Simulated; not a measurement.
Te2W:

```
W Te
1.0
     3.56155    0.00000    0.00000
    -1.78077    3.08439    0.00000
     0.00000    0.00000   14.84723
W Te
2 4
Cartesian
  1.7808 1.0281 11.1354
  0.0000 2.0563 3.7118
  0.0000 2.0563 9.3417
  1.7808 1.0281 5.5056
  1.7808 1.0281 1.9180
  0.0000 2.0563 12.9292
```

Measurements of this composition are mostly on another form, of space group No. 31.

- Program: an electronic-structure code
- Task: relaxation of cell and atoms
- Functional: PBEsol
- Potentials or basis: built-in PAW
- Cutoff: 420 eV (not typed: the program's choice for these potentials)
- k mesh: 9 × 9 × 2
- Occupations: fermi-dirac, width 0.05 eV
- Spin: no spin polarisation

At the start: volume 27.18 Å³/atom.

**Question.** Where does the relaxation end?

**Answer.** It ends after 6 steps and the volume is 24.85 Å³/atom (-8.6 %); space group P6_3/mmc (No. 194, to 0.05 Å).

The path:
```tsv
step	energy change (eV)	largest force (eV/Å)	volume (Å³)
1	0.0000	0.0601	163.10
2	-0.0796	0.0048	153.76
3	-0.0912	0.0175	148.92
4	-0.0930	0.0435	149.03
5	-0.0932	0.0021	149.07
6	-0.0904	0.0023	149.07
```

Final structure:
```
W Te
1.0
     3.49670    0.00000    0.00000
    -1.74835    3.02823    0.00000
     0.00000    0.00000   14.07822
W Te
2 4
Cartesian
  1.7484 1.0094 10.5587
  0.0000 2.0188 3.5196
  0.0000 2.0188 8.7455
  1.7484 1.0094 5.3327
  1.7484 1.0094 1.7064
  0.0000 2.0188 12.3718
```

Caveat: the plane-wave basis is chosen anew once the cell has moved, so the energies of steps on either side of that aren't comparable; this functional lacks dispersion, which binds the layers, so the pressure and a relaxed spacing across them are unreliable; the PAW data sets come from PBE, with cores solved anew for the run's functional, which leaves a small shift of forces and pressure.

Time and hardware: a run of the PBEsol cell relaxation behind this (6 atoms in its input) took 50 s (wall time) on one thread of Intel Xeon at 2.3 GHz, with a peak memory of 0.53 GiB. Command: `dft run input.yaml --threads 1 --pin off --max-ram 3584MiB --backend cpu --events-out ev --progress --plain --runs-dir out`. The host was shared, and the program was a development build.
